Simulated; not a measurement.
Computed with DFT PBE, scalar-relativistic, plane waves, PAW. Settings: cutoff 420 eV, Γ-centred meshes spaced at most about 0.3 Å⁻¹, and about 0.25 Å⁻¹ or finer for metals (2π included), Gaussian smearing. No spin polarisation in the final relaxations.

Temperature and zero-point effects are left out. Lower structures may exist.

Question: Which of these relaxed structures of B₃Ru₂ is the lowest in energy?
1. Space group I4/mmm (No. 139), tetragonal, a = 4.133 Å, c = 5.593 Å. Around B on a site of symmetry 4mm lie 1 B at 1.72 Å, 1 B at 2.16 Å and 4 Ru at 2.33 Å; B on a site of symmetry 4/mmm is surrounded by 2 B at 1.72 Å and 4 Ru at 2.07 Å; Ru has 2 B at 2.07 Å and 4 B at 2.33 Å.
2. Space group Cmmm (No. 65), orthorhombic, a = 5.235 Å, b = 5.566 Å, c = 3.944 Å. B on a site of symmetry mmm is surrounded by 2 B at 1.74 Å and 4 Ru at 2.29 Å; B on a site of symmetry 2mm is surrounded by 2 B at 1.74–1.75 Å and 2 Ru at 2.05 Å; around Ru lie 2 B at 2.05 Å, 2 B at 2.29 Å and 1 Ru at 2.34 Å.
3. Space group P6_3/mmc (No. 194), hexagonal, a = 2.919 Å, c = 12.816 Å. Around B on a site of symmetry 3m lie 3 B at 1.86 Å and 4 Ru at 2.18–2.19 Å; B on a site of symmetry -6m2 has 6 Ru at 2.20 Å; around Ru lie 7 B at 2.18–2.20 Å.
4. Space group Fmmm (No. 69), orthorhombic, a = 5.757 Å, b = 6.105 Å, c = 6.306 Å. B on a site of symmetry 2/m is surrounded by 4 Ru at 2.13 Å and 2 B at 2.19 Å; B on a site of symmetry mmm has 4 Ru at 2.10 Å and 4 B at 2.19 Å; Ru is surrounded by 6 B at 2.10–2.13 Å.

Answer: 3. It has space group P6_3/mmc (No. 194); the next, 1, with space group I4/mmm (No. 139), lies 0.67 eV/atom higher. Counting B atoms around Ru (those within 1.25 times the shortest such distance or 1.15 times the sum of covalent radii; a plus sign parts nearer from farther groups), the lowest has Ru 7 and the next has Ru 2+4. The lowest holds B–B nets (shortest 1.86 Å); the next holds B–B units of three or more atoms (shortest 1.72 Å).

The k mesh leaves some 4 meV/atom of noise in the energy of each metallic cell. The P6_3/mmc cell at 9.5 Å³/atom was relaxed from a cell as deposited in COD. Cells relaxed within their symmetry can be saddle points. Some types were kept out of the candidates beforehand, so the set may lack a known form.

Time and hardware: 4 of the runs behind this (PBE cell relaxation; inputs of 5 to 10 atoms) took 31 to 73 s of wall time each, on one thread of Intel Xeon 6975P-C (Granite Rapids). Launch command: `dft run input.yaml --threads 1 --pin off --max-ram 2560MiB --backend cpu --events-out ev --progress --plain --runs-dir out`. The hosts were shared, so the times are rough. The program was a development build.
